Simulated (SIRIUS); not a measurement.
Runs of SIRIUS 7.12.0 on SiRu. It takes space group Pm-3m (No. 221, cubic). The conventional cell has a = 2.916 Å, b = 2.916 Å, c = 2.916 Å, α = 90.00°, β = 90.00°, γ = 90.00°. Ru (site symmetry m-3m) has 8 Si at 2.53 Å as nearest neighbours. Around Si (site symmetry m-3m) lie 8 Ru at 2.53 Å. The cell comes from a database or a generator and needn't be the stable form of this composition.

| task | level | cell | cutoff (eV) | muffin tin radii | basis cutoff (gk_cutoff) | reference energy of the basis | smallest sphere radius times basis cutoff | start of the SCF | gap on the mesh (eV) | V0 of scaled cells (Å³/atom) | B0 (GPa) | largest force (eV/Å) |
| --- | --- | --- | --- | --- | --- | --- | --- | --- | --- | --- | --- | --- |
| single point | PBEsol | atoms moved at random | 192 | Ru 2.34, Si 2.11 bohr | 3.76 1/bohr | 0.49 Ha | 7.93 | LDA density | none | - | - | 0.44 |
| single point | PBE | as given | 180 | Ru 2.42, Si 2.18 bohr | 3.64 1/bohr | 0.48 Ha | 7.94 | LDA density | none | - | - | - |
| single point | PBEsol | as given | 180 | Ru 2.42, Si 2.18 bohr | 3.64 1/bohr | 0.48 Ha | 7.94 | LDA density | none | - | - | - |
| equation of state | PBE | as given | 180 | Ru 2.42, Si 2.18 bohr | 3.64 1/bohr | - | 7.94 | - | - | 12.66 | 256 | - |
| equation of state | PBEsol | as given | 180 | Ru 2.42, Si 2.18 bohr | 3.64 1/bohr | - | 7.94 | - | - | (a) | 280 | - |
| single point | PBE | atoms moved at random | 192 | Ru 2.34, Si 2.11 bohr | 3.76 1/bohr | 0.49 Ha | 7.93 | LDA density | none | - | - | 0.46 |

Alike in all rows: potentials or basis all-electron FP-LAPW, apw+lo standard; no spin polarisation; k mesh 9 × 9 × 9; smearing fermi-dirac 0.05 eV.

Fill in the values left out.

(a) 12.33.

A k mesh can miss the band edges, and the runs leave out spin-orbit coupling on Ru.

A gap of «none» marks a metal or a gap under the smearing width.

Wall-clock times with 2 atoms in the input: PBE single point (2 runs), 37 s to 2.7 min each; PBEsol single point (2 runs), 38 s to 2.8 min each; PBE equation of state, 4.2 min; PBEsol equation of state, 4.3 min. They ran on one thread of Arm Neoverse V2. The times give a sense of scale, and aren't a controlled comparison. The hosts were shared with other jobs.
